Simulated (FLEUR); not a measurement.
# TiRh (P4/mmm) in FLEUR: notebook, part 2 of 2

FLEUR MaX-R8.1 (later development tree). Earlier steps stand in the parts before.

## (6) Single point, PBEsol

This run uses another cell than the first one, of 13.46 Å³/atom, 0.818 times its volume.

Contents of inp.xml:

```xml
<?xml version="1.0" encoding="UTF-8" standalone="no"?>
<fleurInput fleurInputVersion="0.39">
   <comment>
      TiRh                                                                                                
   </comment>
   <calculationSetup>
      <cutoffs Kmax="4.92" Gmax="15.3" GmaxXC="15.3" numbands="0"/>
      <scfLoop itmax="60" minDistance="0.00001" maxIterBroyd="15" imix="Anderson" alpha="0.05" precondParam="0.0" spinf="2.0" sdNocoIR="T"/>
      <coreElectrons ctail="T" frcor="F" kcrel="0" coretail_lmax="0"/>
      <xcFunctional name="PBEs" relativisticCorrections="F"/>
      <magnetism jspins="1"/>
      <soc l_soc="F" theta="0.0" phi="0.0" spav="F"/>
      <expertModes spex="0" secvar="F"/>
      <geometryOptimization l_f="F" forcealpha="1.0" forcemix="BFGS" epsdisp="0.00001" epsforce="0.00001"/>
      <ldaU l_linMix="F" mixParam="0.05" spinf="1.0"/>
   </calculationSetup>
   <cell>
      <bzIntegration valenceElectrons="29.0" mode="hist" fermiSmearingEnergy="0.00183747">
         <kPointListSelection listName="default-1"/>
         <!-- k-points included here -->
         <xi:include xmlns:xi="http://www.w3.org/2001/XInclude" href="kpts.xml"> </xi:include>
      </bzIntegration>
      <!-- symmetry operations included here -->
      <xi:include xmlns:xi="http://www.w3.org/2001/XInclude" href="sym.xml"> </xi:include>
      <bulkLattice scale="1.0">
         <bravaisMatrix>
            <row-1>    5.4516374131792826     0.0000000000000000     0.0000000000000000</row-1>
            <row-2>    0.0000000000000000     5.4516374131792826     0.0000000000000000</row-2>
            <row-3>    0.0000000000000000     0.0000000000000000     6.1121102188748022</row-3>
         </bravaisMatrix>
      </bulkLattice>
   </cell>
   <atomSpecies>
      <species name="Rhodium (Rh)" element="Rh" atomicNumber="45">
         <mtSphere radius="2.34" gridPoints="813" logIncrement="0.016"/>
         <atomicCutoffs lmax="10" lnonsphr="10"/>
         <electronConfig flipSpins="F">
            <coreConfig>(1s1/2) (2s1/2) (2p1/2) (2p3/2) (3s1/2) (3p1/2) (3p3/2) (3d3/2) (3d5/2)</coreConfig>
            <valenceConfig>(4s1/2) (4p1/2) (4p3/2) (5s1/2) (4d3/2) (4d5/2)</valenceConfig>
            <stateOccupation state="(5s1/2)" spinUp="0.500000" spinDown="0.500000"/>
            <stateOccupation state="(4d3/2)" spinUp="1.600000" spinDown="1.600000"/>
            <stateOccupation state="(4d5/2)" spinUp="2.400000" spinDown="2.400000"/>
         </electronConfig>
         <energyParameters s="5" p="5" d="4" f="4"/>
         <lo type="SCLO" l="0" n="4" eDeriv="0"/>
         <lo type="SCLO" l="1" n="4" eDeriv="0"/>
         <lo type="SCLO" l="1" n="4" eDeriv="1"/>
         <lo type="SCLO" l="2" n="4" eDeriv="2"/>
         <lo type="SCLO" l="3" n="4" eDeriv="2"/>
      </species>
      <species name="Titanium (Ti)" element="Ti" atomicNumber="22">
         <mtSphere radius="1.99" gridPoints="691" logIncrement="0.017"/>
         <atomicCutoffs lmax="8" lnonsphr="8"/>
         <electronConfig flipSpins="F">
            <coreConfig>(1s1/2) (2s1/2) (2p1/2) (2p3/2)</coreConfig>
            <valenceConfig>(3s1/2) (3p1/2) (3p3/2) (4s1/2) (3d3/2) (3d5/2)</valenceConfig>
            <stateOccupation state="(3d3/2)" spinUp="0.400000" spinDown="0.400000"/>
            <stateOccupation state="(3d5/2)" spinUp="0.600000" spinDown="0.600000"/>
         </electronConfig>
         <energyParameters s="4" p="4" d="3" f="4"/>
         <lo type="SCLO" l="0" n="3" eDeriv="0"/>
         <lo type="SCLO" l="1" n="3" eDeriv="0"/>
         <lo type="SCLO" l="1" n="3" eDeriv="1"/>
         <lo type="SCLO" l="2" n="3" eDeriv="2"/>
         <lo type="SCLO" l="3" n="4" eDeriv="2"/>
      </species>
   </atomSpecies>
   <atomGroups>
      <atomGroup species="Rhodium (Rh)">
         <relPos label="                   1">.0000000000 .0000000000 .0000000000</relPos>
         <force calculate="T" relaxXYZ="TTT"/>
      </atomGroup>
      <atomGroup species="Titanium (Ti)">
         <relPos label="                   2">1.000/2.000 1.000/2.000 1.000/2.000</relPos>
         <force calculate="T" relaxXYZ="TTT"/>
      </atomGroup>
   </atomGroups>
   <output dos="F" band="F" slice="F">
      <checks vchk="F" cdinf="F"/>
      <bandDOS minEnergy="-.5*Htr" maxEnergy="0.5*Htr" sigma="0.015" storeEVData="T"/>
      <vacuumDOS vacdos="F" integ="F" star="F" nstars="0" locx1="0.0" locy1="0.0" locx2="0.0" locy2="0.0" nstm="0" tworkf="0.0"/>
      <unfoldingBand unfoldBand="F" supercellX="1" supercellY="1" supercellZ="1"/>
      <plotting iplot="0" polar="F">
         <plot TwoD="T" vec1="  1.0  0.0  0.0" vec2="  0.0  1.0  0.0" vec3="  0.0  0.0  1.0" zero="  0.0  0.0  0.0" file="plot"/>
      </plotting>
      <chargeDensitySlicing numkpt="0" minEigenval="0.0" maxEigenval="0.0" nnne="0" pallst="F"/>
      <specialOutput eonly="F"/>
      <moessbauerParams electricFieldGradient="T" isomerShift="T" coreHyperfine="T" valenceHyperfine="T"/>
      <magneticCircularDichroism mcd="F" energyLo="-10.0" energyUp="0.0"/>
   </output>
  <!-- We include the file relax.xml here to enable relaxations (see documentation) -->
  <xi:include xmlns:xi="http://www.w3.org/2001/XInclude" href="relax.xml"> <xi:fallback/> </xi:include>
</fleurInput>
```

Contents of crystal.txt:

```
TiRh
&input cartesian=F /
2.8848822812  0.0000000000  0.0000000000
0.0000000000  2.8848822812  0.0000000000
0.0000000000  0.0000000000  3.2343894384
1.8897261246
1.0 1.0 1.0

2
45 0.0000000000  0.0000000000  0.0000000000
22 0.5000000000  0.5000000000  0.5000000000

&kpt div1=9 div2=9 div3=8 gamma=T /
```

Potentials or basis: all-electron, FLAPW.

The run is started by

```bash
$ inpgen -f crystal.txt -profile fastHighL
$ # inp.xml edited to the form shown
$ fleur_MPI
```

It took 1.8 min on 1 thread of Arm Neoverse V1, shared host; peak memory 0.08 GiB.

Results (log left out):

- Free energy: -153358.9235 eV
- Band gap on the k mesh: none (metal or under the smearing width)
- Valence electrons inside the program's atomic spheres: Rh 15.51; Ti 9.54 (radii Rh 2.34, Ti 1.99 bohr)

Levels at points of the mesh, in eV from the Fermi level:
```
           k point  band 11  band 12  band 13  band 14  band 15  band 16  band 17  band 18
(0.00, 0.00, 0.00)    -5.87    -2.77    -2.77    -1.98     0.34     1.41     2.93     3.06
(0.00, 0.00, 0.50)    -4.09    -2.53    -2.53    -1.55    -1.50    -0.37     0.84     0.84
```

Core levels (eV from the Fermi level):
```
atom                                                                                                                             levels
1 Rh  1s1/2 -23009.8, 2s1/2 -3332.7, 2p1/2 -3085.9, 2p3/2 -2941.4, 3s1/2 -592.7, 3p1/2 -496.1, 3p3/2 -471.3, 3d3/2 -300.1, 3d5/2 -295.2
2 Ti                                                                            1s1/2 -4856.5, 2s1/2 -530.8, 2p1/2 -442.3, 2p3/2 -436.5
```

## (7) Overview

| cell | lmax | lnonsphr | gap on the mesh (eV) |
| --- | --- | --- | --- |
| P4/mmm, 16.45 Å³/atom | Rh 10, Ti 9 | Rh 10, Ti 9 | none |
| P4/mmm, 15.7 Å³/atom | Rh 10, Ti 9 | Rh 10, Ti 9 | none |
| P4/mmm, 14.95 Å³/atom | Rh 10, Ti 9 | Rh 10, Ti 9 | none |
| P4/mmm, 14.21 Å³/atom | Rh 10, Ti 9 | Rh 10, Ti 9 | none |
| P4/mmm, 13.46 Å³/atom | Rh 10, Ti 8 | Rh 10, Ti 8 | none |

Alike in all rows: task single point; level PBEsol; potentials or basis all-electron, FLAPW; no spin polarisation; k mesh 9 × 9 × 8; smearing fermi-dirac 0.05 eV; kmax 4.92 1/bohr.

Every run on the cell as given and a fine mesh finds a metal.

Compare energies only between runs with the same functional and basis.
